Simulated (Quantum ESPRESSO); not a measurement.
# TeRh (P6_3/mmc) in Quantum ESPRESSO: reference runs

Reference runs on TeRh: the cell as given and a disturbed copy, then over a range of volumes.

Program: Quantum ESPRESSO 7.5. These are calculated values, not measurements. Logs are shortened: lines on timing, memory, paths and dates and some standing lists are left out, and cuts for length are marked.

### Step 1. The structure

It takes space group P6_3/mmc (No. 194, hexagonal). The conventional cell has a = 3.990 Å, b = 3.990 Å, c = 5.660 Å, α = 90.00°, β = 90.00°, γ = 120.00°. Around Te (site symmetry -6m2) lie 6 Rh at 2.70 Å. Around Rh (site symmetry -3m) lie 6 Te at 2.70 Å and 2 Rh at 2.83 Å.

### Step 2. Single point, PBE

pw.in reads:

```
&CONTROL
  calculation = 'scf'
  prefix = 'pwscf'
  outdir = './tmp'
  pseudo_dir = './pseudo'
  tprnfor = .true.
  tstress = .true.
  disk_io = 'nowf'
/
&SYSTEM
  ibrav = 0
  nat = 4
  ntyp = 2
  ecutwfc = 60
  ecutrho = 440
  nbnd = 32
  occupations = 'smearing'
  smearing = 'fd'
  degauss = 0.00367493
/
&ELECTRONS
  conv_thr = 8d-10
  electron_maxstep = 120
  mixing_beta = 0.5
/
ATOMIC_SPECIES
Te   127.6000 Te_pbe_v1.uspp.F.UPF
Rh   102.9055 Rh_ONCV_PBE-1.0.oncvpsp.upf
CELL_PARAMETERS angstrom
   3.9900000000    0.0000000000    0.0000000000
  -1.9950000000    3.4554413611    0.0000000000
   0.0000000000    0.0000000000    5.6600000000
ATOMIC_POSITIONS crystal
Te     0.6666666667    0.3333333333    0.7500000000
Te     0.3333333333    0.6666666667    0.2500000000
Rh     0.0000000000    0.0000000000    0.5000000000
Rh     0.0000000000    0.0000000000    0.0000000000
K_POINTS automatic
8 8 5 0 0 0
```

Potentials or basis: SSSP 1.3 efficiency PBE.

The run is started by

```
$ OMP_NUM_THREADS=2 pw.x -in pw.in > pw.out
```

pw.out:

```text
This program is part of the open-source Quantum ESPRESSO suite
     for quantum simulation of materials; please cite
         "P. Giannozzi et al., J. Phys.:Condens. Matter 21 395502 (2009);
         "P. Giannozzi et al., J. Phys.:Condens. Matter 29 465901 (2017);
         "P. Giannozzi et al., J. Chem. Phys. 152 154105 (2020);
     in publications or presentations arising from this work. More details at

     Message from routine setup:
     using ibrav=0 with symmetry is DISCOURAGED, use correct ibrav instead

     G-vector sticks info
     --------------------
     sticks:   dense  smooth     PW     G-vecs:    dense   smooth      PW
     Sum        1735     955    265                82229    33095    5117

     Using Slab Decomposition

     bravais-lattice index     =            0
     lattice parameter (alat)  =       7.5400  a.u.
     unit-cell volume          =     526.6104 (a.u.)^3
     number of atoms/cell      =            4
     number of atomic types    =            2
     number of electrons       =        46.00
     number of Kohn-Sham states=           32
     kinetic-energy cutoff     =      60.0000  Ry
     charge density cutoff     =     440.0000  Ry
     scf convergence threshold =      8.0E-10
     mixing beta               =       0.5000
     number of iterations used =            8  plain     mixing
     Exchange-correlation= PBE
                           (   1   4   3   4   0   0   0)

     celldm(1)=   7.540007  celldm(2)=   0.000000  celldm(3)=   0.000000
     celldm(4)=   0.000000  celldm(5)=   0.000000  celldm(6)=   0.000000

     crystal axes: (cart. coord. in units of alat)
               a(1) = (   1.000000   0.000000   0.000000 )
               a(2) = (  -0.500000   0.866025   0.000000 )
               a(3) = (   0.000000   0.000000   1.418546 )

     reciprocal axes: (cart. coord. in units 2 pi/alat)
               b(1) = (  1.000000  0.577350 -0.000000 )
               b(2) = (  0.000000  1.154701  0.000000 )
               b(3) = (  0.000000 -0.000000  0.704947 )

     PseudoPot. # 1 for Te read from file:
     Te_pbe_v1.uspp.F.UPF
     Pseudo is Ultrasoft + core correction, Zval =  6.0
     Generated by new atomic code, or converted to UPF format
     Using radial grid of  891 points,  5 beta functions with:
                l(1) =   0
                l(2) =   0
                l(3) =   1
                l(4) =   1
                l(5) =   2
     Q(r) pseudized with  6 coefficients,  rinner =    1.800   1.800   1.800
                                                       1.800   1.800

     PseudoPot. # 2 for Rh read from file:
     Rh_ONCV_PBE-1.0.oncvpsp.upf
     Pseudo is Norm-conserving, Zval = 17.0
     Generated using ONCVPSP code by D. R. Hamann
     Using radial grid of 1442 points,  6 beta functions with:
                l(1) =   0
                l(2) =   0
                l(3) =   1
                l(4) =   1
                l(5) =   2
                l(6) =   2

     atomic species   valence    mass     pseudopotential
     Te                6.00   127.60000     Te( 1.00)
     Rh               17.00   102.90550     Rh( 1.00)

     24 Sym. Ops., with inversion, found (12 have fractional translation)

   Cartesian axes

     site n.     atom                  positions (alat units)
         1        Te     tau(   1) = (   0.5000000   0.2886751   1.0639098  )
         2        Te     tau(   2) = (  -0.0000000   0.5773503   0.3546366  )
         3        Rh     tau(   3) = (   0.0000000   0.0000000   0.7092732  )
         4        Rh     tau(   4) = (   0.0000000   0.0000000   0.0000000  )

     number of k points=    30  Fermi-Dirac smearing, width (Ry)=  0.0037
                       cart. coord. in units 2pi/alat
        k(    1) = (   0.0000000   0.0000000   0.0000000), wk =   0.0062500
        k(    2) = (   0.0000000   0.0000000   0.1409894), wk =   0.0125000
        k(    3) = (   0.0000000   0.0000000   0.2819788), wk =   0.0125000
        k(    4) = (   0.0000000   0.1443376   0.0000000), wk =   0.0375000
        k(    5) = (   0.0000000   0.1443376   0.1409894), wk =   0.0750000
        k(    6) = (   0.0000000   0.1443376   0.2819788), wk =   0.0750000
[... 22 lines left out ...]
        k(   29) = (   0.2500000   0.5773503   0.1409894), wk =   0.0750000
        k(   30) = (   0.2500000   0.5773503   0.2819788), wk =   0.0750000

     Dense  grid:    82229 G-vectors     FFT dimensions: (  54,  54,  72)

     Smooth grid:    33095 G-vectors     FFT dimensions: (  40,  40,  54)

     Initial potential from superposition of free atoms

     starting charge      45.9987, renormalised to      46.0000
     Starting wfcs are   28 randomized atomic wfcs +    4 random wfcs

     Self-consistent Calculation

     iteration #  1     ecut=    60.00 Ry     beta= 0.50
     Davidson diagonalization with overlap
     ethr =  1.00E-02,  avg # of iterations =  5.1

     total energy              =    -486.34957733 Ry
     estimated scf accuracy    <       1.24187267 Ry

     iteration #  2     ecut=    60.00 Ry     beta= 0.50
     Davidson diagonalization with overlap
     ethr =  2.70E-03,  avg # of iterations =  2.0

     total energy              =    -486.65584743 Ry
     estimated scf accuracy    <       1.74803895 Ry

     iteration #  3     ecut=    60.00 Ry     beta= 0.50
     Davidson diagonalization with overlap
     ethr =  2.70E-03,  avg # of iterations =  2.0
[... 36 lines left out ...]
     total energy              =    -486.92220326 Ry
     estimated scf accuracy    <       0.00000079 Ry

     iteration #  9     ecut=    60.00 Ry     beta= 0.50
     Davidson diagonalization with overlap
     ethr =  7.45E-10,  avg # of iterations =  2.0

     total energy              =    -486.92220343 Ry
     estimated scf accuracy    <       0.00000005 Ry

     iteration # 10     ecut=    60.00 Ry     beta= 0.50
     Davidson diagonalization with overlap
     ethr =  1.14E-10,  avg # of iterations =  2.0

     End of self-consistent calculation

          k = 0.0000 0.0000 0.0000 (  4131 PWs)   bands (ev):

   -63.7386 -63.7185 -31.8391 -31.6415 -31.6415 -31.6162 -31.6162 -31.5967
     0.5594   3.1511   7.5824   9.1483   9.1483  10.4679  11.4331  11.4331
    11.9466  11.9466  13.3652  13.3652  13.6703  13.6703  15.0731  15.5304
    17.1787  17.7035  17.7035  19.3352  20.1528  20.1528  24.1242  24.2538

          k = 0.0000 0.0000 0.1410 (  4130 PWs)   bands (ev):

   -63.7367 -63.7204 -31.8163 -31.6391 -31.6391 -31.6202 -31.6186 -31.6186
     0.7239   2.7319   8.2111   9.3068   9.3068  10.6144  11.3930  11.3930
    11.5582  11.5582  12.9184  12.9184  14.2795  14.5873  14.5873  14.7948
    17.4975  17.4975  17.8355  20.0853  20.3745  20.3745  23.1207  23.1210

          k = 0.0000 0.0000 0.2820 (  4160 PWs)   bands (ev):

   -63.7317 -63.7255 -31.7562 -31.6813 -31.6328 -31.6328 -31.6250 -31.6250
     1.2004   1.9267   9.5547   9.7717   9.7717  10.5042  10.5042  10.6246
    11.9092  11.9092  12.4067  12.4067  13.2790  13.6810  15.8112  15.8112
    16.8541  16.8541  19.0232  20.3447  20.9616  20.9616  21.8685  21.8685
[... 52 lines left out ...]
   -63.7365 -63.7202 -31.8147 -31.6466 -31.6410 -31.6248 -31.6199 -31.6193
     1.9093   2.6609   8.0820   8.8006   9.4873  10.3706  10.5770  10.8341
    10.9932  12.4071  12.5049  12.8455  13.0864  13.7466  13.7740  14.7731
    16.7067  16.9220  18.1780  19.4363  21.2714  21.7505  23.0102  23.7996

          k = 0.0000 0.4330 0.2820 (  4132 PWs)   bands (ev):

   -63.7314 -63.7252 -31.7548 -31.6802 -31.6399 -31.6345 -31.6315 -31.6265
     2.1448   2.4347   8.0800   8.3292   9.8357  10.3381  10.5875  10.8791
    11.6113  12.2400  12.4640  12.6686  13.1107  13.3787  14.6480  15.2457
    15.7251  16.2642  18.1434  19.0654  21.7474  22.2675  23.0954  24.7642

          k = 0.0000-0.5774 0.0000 (  4130 PWs)   bands (ev):

   -63.7384 -63.7182 -31.8372 -31.6505 -31.6439 -31.6232 -31.6177 -31.5959
     2.3609   2.4246   7.5963   9.3581   9.6506  10.2753  10.4915  10.5020
    11.2024  12.4283  12.4704  12.6576  13.0018  13.3768  13.3995  14.3740
    16.6320  17.9068  18.8335  19.5344  19.8433  20.6667  24.2292  25.0027

          k = 0.0000-0.5774 0.1410 (  4138 PWs)   bands (ev):

   -63.7364 -63.7201 -31.8144 -31.6479 -31.6414 -31.6258 -31.6202 -31.6192
     2.3840   2.4380   7.6279   8.9739   9.4777  10.2969  10.7056  10.8871
    11.0134  12.5062  12.5172  12.8044  12.9091  13.2892  13.5881  14.7227
    16.6718  16.8755  18.0467  19.5142  21.1577  21.6663  23.0520  24.0449

          k = 0.0000-0.5774 0.2820 (  4128 PWs)   bands (ev):

   -63.7314 -63.7252 -31.7546 -31.6800 -31.6411 -31.6348 -31.6326 -31.6267
     2.4299   2.4521   7.7897   8.2269   9.8186  10.3253  10.4759  10.7658
    11.7020  12.4449  12.6401  12.7185  12.7822  13.0092  14.3664  15.5084
    15.6241  16.6717  17.6948  18.9685  21.6156  21.8158  23.3441  25.1319

          k = 0.1250 0.2165 0.0000 (  4147 PWs)   bands (ev):

   -63.7385 -63.7184 -31.8384 -31.6449 -31.6426 -31.6189 -31.6169 -31.5964
     1.0387   3.0015   8.2172   9.2458   9.4236   9.9623  10.6270  11.0026
    11.0961  12.2241  12.8171  13.2330  13.3474  13.6463  15.1711  16.1153
    16.1401  16.3779  19.4312  20.3879  20.6945  21.8413  22.0085  22.0474

          k = 0.1250 0.2165 0.1410 (  4139 PWs)   bands (ev):

   -63.7366 -63.7203 -31.8156 -31.6425 -31.6402 -31.6214 -31.6198 -31.6193
     1.1808   2.7415   8.3029   9.3607   9.8676   9.8961  10.6055  10.6252
    11.5091  11.9744  12.7227  12.8898  13.5184  14.3009  14.8539  15.3422
    15.9014  16.7278  19.7284  20.3172  20.3339  21.0096  22.5862  23.1233
[... 80 lines left out ...]
   -63.7364 -63.7201 -31.8142 -31.6463 -31.6440 -31.6245 -31.6225 -31.6191
     2.4785   2.5525   8.0213   8.7076   8.9509   9.9995  10.2556  10.9650
    11.5238  12.4685  12.5267  13.0679  13.1452  13.2728  13.5490  14.4952
    15.6524  16.2394  19.0495  21.1444  21.4980  22.6241  23.1889  23.7937

          k = 0.2500 0.5774 0.2820 (  4122 PWs)   bands (ev):

   -63.7314 -63.7251 -31.7544 -31.6799 -31.6396 -31.6374 -31.6312 -31.6291
     2.5200   2.5490   8.2939   8.4918   9.1714   9.7803  10.3293  10.4129
    11.9675  12.3611  12.4181  12.6935  13.0728  13.2367  13.6130  13.9947
    16.9460  17.3843  19.7842  20.4916  20.9197  21.6260  22.7622  23.4358

     the Fermi energy is    14.6936 ev

!    total energy              =    -486.92220344 Ry
     estimated scf accuracy    <          2.9E-10 Ry
     smearing contrib. (-TS)   =      -0.00194200 Ry
     internal energy E=F+TS    =    -486.92026143 Ry

     The total energy is F=E-TS. E is the sum of the following terms:
     one-electron contribution =    -213.74491625 Ry
     hartree contribution      =     129.12581537 Ry
     xc contribution           =     -73.27599197 Ry
     ewald contribution        =    -329.02516859 Ry

     convergence has been achieved in  10 iterations

     Forces acting on atoms (cartesian axes, Ry/au):

     atom    1 type  1   force =    -0.00000000   -0.00000000    0.00000000
     atom    2 type  1   force =     0.00000000    0.00000000   -0.00000000
     atom    3 type  2   force =     0.00000000    0.00000000   -0.00000000
     atom    4 type  2   force =    -0.00000000   -0.00000000    0.00000000

     Total force =     0.000000     Total SCF correction =     0.000000

     Computing stress (Cartesian axis) and pressure

          total   stress  (Ry/bohr**3)                   (kbar)     P=       72.87
   0.00053262   0.00000000   0.00000000           78.35        0.00        0.00
   0.00000000   0.00053262   0.00000000            0.00       78.35        0.00
   0.00000000   0.00000000   0.00042080            0.00        0.00       61.90

=------------------------------------------------------------------------------=
   JOB DONE.
=------------------------------------------------------------------------------=
```

Run time: 2 min. Hardware: 2 threads of Arm Neoverse V1, shared host; peak memory 0.28 GiB.

What came out:

| Item | Value |
| --- | --- |
| Free energy | -6624.9141 eV |
| Pressure | 7.3 GPa |
| Band gap on the k mesh | none (metal or under the smearing width) |

Stress tensor (GPa, compression positive):
```
7.84 0.00 0.00
0.00 7.84 0.00
0.00 0.00 6.19
```

The run has no spin-orbit coupling, so splittings on Te are missing.

### Step 3. Single point, PBE (atoms moved at random, drawn with an rms of 0.05 Å)

pw.in, as its differences from that of step 2:

```diff
@@ -33,6 +33,6 @@
 ATOMIC_POSITIONS crystal
-Te     0.6666666667    0.3333333333    0.7500000000
-Te     0.3333333333    0.6666666667    0.2500000000
-Rh     0.0000000000    0.0000000000    0.5000000000
-Rh     0.0000000000    0.0000000000    0.0000000000
+Te     0.6730930000    0.3321940000    0.7490120000
+Te     0.3287530000    0.6580110000    0.2540890000
+Rh     0.0018190000    0.0002430000    0.4951070000
+Rh    -0.0073410000   -0.0152470000   -0.0022310000
 K_POINTS automatic
```

Potentials or basis: SSSP 1.3 efficiency PBE.

The run is started by

```
$ OMP_NUM_THREADS=2 pw.x -in pw.in > pw.out
```

pw.out:

```text
This program is part of the open-source Quantum ESPRESSO suite
     for quantum simulation of materials; please cite
[... 6 lines left out ...]
     --------------------
     sticks:   dense  smooth     PW     G-vecs:    dense   smooth      PW
     Sum        1735     955    265                82229    33095    5117

     Using Slab Decomposition

     bravais-lattice index     =            0
     lattice parameter (alat)  =       7.5400  a.u.
     unit-cell volume          =     526.6104 (a.u.)^3
     number of atoms/cell      =            4
     number of atomic types    =            2
     number of electrons       =        46.00
     number of Kohn-Sham states=           32
     kinetic-energy cutoff     =      60.0000  Ry
     charge density cutoff     =     440.0000  Ry
     scf convergence threshold =      8.0E-10
     mixing beta               =       0.5000
     number of iterations used =            8  plain     mixing
     Exchange-correlation= PBE
                           (   1   4   3   4   0   0   0)

     celldm(1)=   7.540007  celldm(2)=   0.000000  celldm(3)=   0.000000
     celldm(4)=   0.000000  celldm(5)=   0.000000  celldm(6)=   0.000000

[... 144 lines left out ...]

     End of self-consistent calculation

     Number of k-points >= 100: set verbosity='high' to print the bands.

     the Fermi energy is    14.6935 ev

!    total energy              =    -486.92108365 Ry
     estimated scf accuracy    <          5.9E-10 Ry
     smearing contrib. (-TS)   =      -0.00195029 Ry
     internal energy E=F+TS    =    -486.91913336 Ry

     The total energy is F=E-TS. E is the sum of the following terms:
     one-electron contribution =    -213.78012810 Ry
     hartree contribution      =     129.14159206 Ry
     xc contribution           =     -73.27767598 Ry
     ewald contribution        =    -329.00292134 Ry

     convergence has been achieved in  12 iterations

     Forces acting on atoms (cartesian axes, Ry/au):

     atom    1 type  1   force =    -0.00792773   -0.00822732    0.00047491
     atom    2 type  1   force =     0.00365622    0.00461861   -0.01158779
     atom    3 type  2   force =     0.00177628   -0.00245535    0.01033889
     atom    4 type  2   force =     0.00249523    0.00606406    0.00077399

     Total force =     0.021434     Total SCF correction =     0.000008

     Computing stress (Cartesian axis) and pressure

          total   stress  (Ry/bohr**3)                   (kbar)     P=       74.23
   0.00050417  -0.00003290  -0.00000224           74.17       -4.84       -0.33
  -0.00003290   0.00058189   0.00000189           -4.84       85.60        0.28
  -0.00000224   0.00000189   0.00042783           -0.33        0.28       62.94

=------------------------------------------------------------------------------=
   JOB DONE.
=------------------------------------------------------------------------------=
```

Run time: 12 min. Hardware: 2 threads of Arm Neoverse V1, shared host; peak memory 0.54 GiB.

Results:

* Free energy: -6624.8988 eV
* Pressure: 7.4 GPa
* Largest force: 0.334 eV/Å
* Band gap on the k mesh: none (metal or under the smearing width)

Forces on the atoms (eV/Å):
```
Te  -0.204 -0.212  0.012
Te   0.094  0.119 -0.298
Rh   0.046 -0.063  0.266
Rh   0.064  0.156  0.020
```

Stress tensor (GPa, compression positive):
```
 7.42 -0.48 -0.03
-0.48  8.56  0.03
-0.03  0.03  6.29
```

Levels at points of the mesh, in eV from the Fermi level:
```csv
k point,band 20,band 21,band 22,band 23,band 24,band 25,band 26,band 27
"(0.00, 0.00, 0.00)",-1.35,-1.01,-0.93,0.38,0.84,2.49,2.96,3.06
"(0.00, -0.50, 0.00)",-2.02,-1.71,-1.32,-1.31,-0.32,1.95,3.16,4.13
"(0.50, -0.50, 0.00)",-2.02,-1.70,-1.32,-1.30,-0.32,1.95,3.18,4.14
"(-0.50, 0.00, 0.00)",-2.04,-1.67,-1.33,-1.28,-0.32,1.91,3.26,4.16
```

### Step 4. Single point, PBE, 18.34 Å³/atom

pw.in reads:

```
&CONTROL
  calculation = 'scf'
  prefix = 'pwscf'
  outdir = './tmp'
  pseudo_dir = './pseudo'
  tprnfor = .true.
  tstress = .true.
  disk_io = 'nowf'
/
&SYSTEM
  ibrav = 0
  nat = 4
  ntyp = 2
  ecutwfc = 60
  ecutrho = 440
  nbnd = 32
  occupations = 'smearing'
  smearing = 'fd'
  degauss = 0.00367493
/
&ELECTRONS
  conv_thr = 8d-10
  electron_maxstep = 120
  mixing_beta = 0.5
/
ATOMIC_SPECIES
Te   127.6000 Te_pbe_v1.uspp.F.UPF
Rh   102.9055 Rh_ONCV_PBE-1.0.oncvpsp.upf
CELL_PARAMETERS angstrom
   3.9085485738    0.0000000000    0.0000000000
  -1.9542742869    3.3849023568    0.0000000000
   0.0000000000    0.0000000000    5.5444573753
ATOMIC_POSITIONS crystal
Te     0.6666666667    0.3333333333    0.7500000000
Te     0.3333333333    0.6666666667    0.2500000000
Rh     0.0000000000    0.0000000000    0.5000000000
Rh     0.0000000000    0.0000000000    0.0000000000
K_POINTS automatic
8 8 5 0 0 0
```

The run is started by

```
$ OMP_NUM_THREADS=2 pw.x -in pw.in > pw.out
```

Wall time 2.1 min (2 threads of Arm Neoverse V1, shared host); peak memory 0.26 GiB.

Results (log left out):

| Property | Result |
| --- | --- |
| Free energy | -6624.5337 eV |
| Pressure | 18.9 GPa |
| Band gap on the k mesh | none (metal or under the smearing width) |

### Step 5. Single point, PBE, 18.73 Å³/atom

pw.in, as its differences from that of step 4:

```diff
@@ -29,5 +29,5 @@
 CELL_PARAMETERS angstrom
-   3.9085485738    0.0000000000    0.0000000000
-  -1.9542742869    3.3849023568    0.0000000000
-   0.0000000000    0.0000000000    5.5444573753
+   3.9360744706    0.0000000000    0.0000000000
+  -1.9680372353    3.4087404828    0.0000000000
+   0.0000000000    0.0000000000    5.5835041363
 ATOMIC_POSITIONS crystal
```

The run is started by

```
$ OMP_NUM_THREADS=2 pw.x -in pw.in > pw.out
```

Wall time 2.1 min (2 threads of Arm Neoverse V1, shared host); peak memory 0.27 GiB.

It converged, with:

```
Free energy            : -6624.6989 eV
Pressure               : 14.6 GPa
Band gap on the k mesh : none (metal or under the smearing width)
```

### Step 6. Single point, PBE, 19.12 Å³/atom

pw.in, as its differences from that of step 5:

```diff
@@ -29,5 +29,5 @@
 CELL_PARAMETERS angstrom
-   3.9360744706    0.0000000000    0.0000000000
-  -1.9680372353    3.4087404828    0.0000000000
-   0.0000000000    0.0000000000    5.5835041363
+   3.9632206696    0.0000000000    0.0000000000
+  -1.9816103348    3.4322497807    0.0000000000
+   0.0000000000    0.0000000000    5.6220122782
 ATOMIC_POSITIONS crystal
```

Potentials or basis: SSSP 1.3 efficiency PBE.

The run is started by

```
$ OMP_NUM_THREADS=2 pw.x -in pw.in > pw.out
```

Run time: 2.2 min. Hardware: 2 threads of Arm Neoverse V1, shared host; peak memory 0.27 GiB.

The run converged. Its results:

```yaml
Free_energy: -6624.8242 eV
Pressure: 10.7 GPa
Band_gap_on_the_k_mesh: none (metal or under the smearing width)
```

(Part 1 of 2 ends here.)
